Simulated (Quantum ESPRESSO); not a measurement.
Runs of Quantum ESPRESSO 7.5 on HfS2. Symmetry: P-3m1, No. 164, trigonal system. Conventional cell: a = 3.640 Å, b = 3.640 Å, c = 6.056 Å, α = 90.00°, β = 90.00°, γ = 120.00°. Hf (site symmetry -3m) has 6 S at 2.54 Å as nearest neighbours. S (site symmetry 3m) is surrounded by 3 Hf at 2.54 Å. The cell is a database's computed one.

```csv
task,level,potentials or basis,spin,U,cell,k mesh,cutoff (eV),smearing,start of the occupations,hubbard projectors,mixing beta,most ionic steps,forc conv thr,other keys,mesh quality,gap on the mesh (eV),pressure (GPa),largest force (eV/Å)
single point,PBE+D3M(BJ)+U,PseudoDojo 0.4.1 SR PBE standard,"collinear, ferromagnetic start",Hf d U = 5 eV,"atoms moved at random, drawn with an rms of 0.15 Å",4 × 4 × 3,789,fermi-dirac 0.05 eV,default,atomic,0.3,-,-,-,coarse,2.14,-0.9,3.43
relaxation of the atoms,PBEsol+D3,JTH 2.0 LDA,off,-,atoms relaxed,8 × 8 × 5,490,fermi-dirac 0.025 eV,-,-,0.5,40,0.0004 Ry/bohr,-,not flagged,1.14,-,-
single point,AM05,PseudoDojo 0.5 SR PBE standard,off,-,as given,8 × 8 × 5,1225,fermi-dirac 0.05 eV,-,-,0.5,-,-,diago_david_ndim = 4,not flagged,1.15,-0.9,0.05
single point,PBE+D3(BJ),PseudoDojo 0.4 FR PBE standard,"SOC, no magnetisation",-,as given,8 × 8 × 5,789,methfessel-paxton 0.05 eV,-,-,0.5,-,-,-,not flagged,(b),(a),0.21
```

Task: Fill in the values left out.

Result: (a) -0.4; (b) 1.20.

Caveats: some runs use coarse meshes; an odd mesh through Γ misses points on the zone boundary, where band edges often lie; spin-orbit coupling is left out, which moves the levels of the heavy elements (some runs); the potentials were made for another functional, which shifts forces and pressure (some runs); the cutoff is low for these files, which shifts pressure and relaxed volume (some runs); this functional lacks dispersion, which binds the layers, so the pressure and a relaxed spacing across them are unreliable (some runs); this smearing can shift energies of a crystal with a gap (some runs).

A k mesh can miss the band edges, and rows without SOC leave out spin-orbit coupling on Hf.

Run times: 4 timed runs behind this (inputs of 3 atoms) took 87 s to 4.2 min of wall time each, on one thread of Arm Neoverse V1. Of these: PBEsol+D3 relaxation, 87 s; AM05 single point, 93 s; PBE+D3(BJ) single point with spin-orbit coupling, 4.2 min. This isn't a like-for-like benchmark. The hosts were shared with other jobs, which can slow a run.
